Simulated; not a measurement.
**Stress against strain in GaAs**

```xyz
2
Lattice="0.0000 2.8268 2.8268 2.8268 0.0000 2.8268 2.8268 2.8268 0.0000" Properties=species:S:1:pos:R:3 pbc="T T T"
Ga    0.0000    0.0000    0.0000
As    4.2403    4.2403    4.2403
```

Atoms are numbered in the order listed.

The cell is COD entry 9008845, as deposited and not checked against the literature; nothing was relaxed.

These are results of DFT, LDA, all-electron LAPW, scalar-relativistic, not measurements.

Settings: a Γ-centred 11×11×11 k mesh, Fermi–Dirac smearing of 0.05 eV, basis error target 0.5 meV/atom, no spin polarisation.

The strain is applied along the Cartesian axes of the cell as listed (γ is the engineering shear, twice εxy = εyz = εzx). Fractional coordinates are held (clamped ions).

σ is the change of stress from the unstrained cell, whose pressure is -1.85 GPa (positive in compression); in σ tension is positive, so slopes are stress–strain coefficients at that pressure.

Only quantities that a quadratic follows smoothly over the whole series are listed; rougher ones are left out.

```
      γ  σxy (GPa)
-0.0300      -2.36
-0.0200      -1.54
-0.0100      -0.75
 0.0000       0.00
 0.0200       1.40
 0.0300       2.05
```

Question: Fit the series and read off the stiffness at zero strain.

Answer: Least-squares fits y = p0 + p1 x + p2 x² to the rows give σxy (GPa): p1 = 73.5, p2 = -170. So C44 (clamped ions) = 73 GPa.

Question: One run, at γ = 0.0100, is withheld. Predict its row.

Answer: The fits give 0.72; the run gave 0.71.

Time and hardware: 7 timed runs behind this (inputs of 2 atoms) needed 40 to 47 s of wall time each (median 44 s), on one thread of Arm Neoverse V2 or Intel Xeon 6975P-C (Granite Rapids). Launch command: `dft run input.yaml --threads 1 --pin off --max-ram 3072MiB --backend cpu --events-out ev --progress --plain --runs-dir out`. The hosts were shared, so the times are rough. The program was a development build.
